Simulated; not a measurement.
Crystal: MnSe.

```xyz
2
Lattice="0.0000 2.7343 2.7343 2.7343 0.0000 2.7343 2.7343 2.7343 0.0000" Properties=species:S:1:pos:R:3 pbc="T T T"
Se    2.7343    2.7343    2.7343
Mn    0.0000    0.0000    0.0000
```

The cell is a database's computed one.

```yaml
Program: an electronic-structure code
Task: relaxation of cell and atoms
Functional: PBEsol
Potentials_or_basis: built-in PAW
Cutoff: "420 eV (not typed: the program's choice for these potentials)"
k_mesh: 8 × 8 × 8
Occupations: fermi-dirac, width 0.05 eV
Spin: collinear spin, ferromagnetic start
Starting_moments: "[0.0, 4.0] μB"
```

At the start: volume 20.44 Å³/atom.

Question: Where does the relaxation end?

Answer: It ends after 5 steps and the volume is 18.34 Å³/atom (-10.3 %); space group Fm-3m (No. 225, to 0.05 Å); moment 4.53 μB per cell.

Step by step:
| step | energy change (eV) | largest force (eV/Å) | volume (Å³) |
| --- | --- | --- | --- |
| 1 | 0.0000 | 0.0000 | 40.89 |
| 2 | -0.0850 | 0.0000 | 36.10 |
| 3 | -0.0865 | 0.0000 | 36.63 |
| 4 | -0.0865 | 0.0000 | 36.69 |
| 5 | -0.0856 | 0.0000 | 36.69 |

Final structure:
```
Se Mn
1.0
     0.00000    2.63728    2.63728
     2.63728    0.00000    2.63728
     2.63728    2.63728    0.00000
Se Mn
1 1
Direct
  0.50000 0.50000 0.50000
  0.00000 0.00000 0.00000
```

Caveat: the plane-wave basis is chosen anew once the cell has moved, so the energies of steps on either side of that aren't comparable; a cell with one magnetic atom can't hold antiferromagnetic order, which such compounds often take; the PAW data sets come from PBE, with cores solved anew for the run's functional, which leaves a small shift of forces and pressure.

Cost: the PBEsol cell relaxation behind this (2 atoms in its input) needed 7.7 s on 2 threads of Arm Neoverse V2, with a peak memory of 0.36 GiB. Command: `dft run input.yaml --threads 2 --pin off --max-ram 5632MiB --backend cpu --events-out ev --progress --plain --runs-dir out`. The host was shared, and the program was a development build.
